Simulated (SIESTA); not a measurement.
BiTeBr, 3 atoms in the cell. Symmetry: P3m1, No. 156, trigonal system. The conventional cell has a = 4.310 Å, b = 4.310 Å, c = 6.808 Å, α = 90.00°, β = 90.00°, γ = 120.00°. Around Bi (site symmetry 3m) lie 3 Te at 3.03 Å and 3 Br at 3.11 Å. Around Te (site symmetry 3m) lie 3 Bi at 3.03 Å. Around Br (site symmetry 3m) lie 3 Bi at 3.11 Å. The cell is a database's computed one.

- Program: SIESTA 5.4.2
- Task: band structure
- Functional: PBEsol
- Potentials or basis: PseudoDojo 0.4 standard (PBEsol files)
- Basis: DZP (energy shift 0.003 Ry; two zetas on semicore shells)
- Grid cutoff: 500 Ry
- Energy shift: 0.003 Ry
- k mesh: 7 × 7 × 4
- Occupations: fermi-dirac, width 0.05 eV
- Spin: no spin polarisation

Potentials or basis: PseudoDojo 0.4 standard (PBEsol files), DZP (energy shift 0.003 Ry; two zetas on semicore shells).

Run with:

```sh
$ siesta < BiTeBr.fdf > BiTeBr.out 2>&1
```

Hardware: 1 thread of Arm Neoverse V1, with other jobs on the host.

Question: How long does it take, and how much memory?

Answer: It took 35 s on 1 thread of Arm Neoverse V1, on a shared host, peak memory 0.28 GiB. Counts: scf iterations 10, k points 102, bands 59.
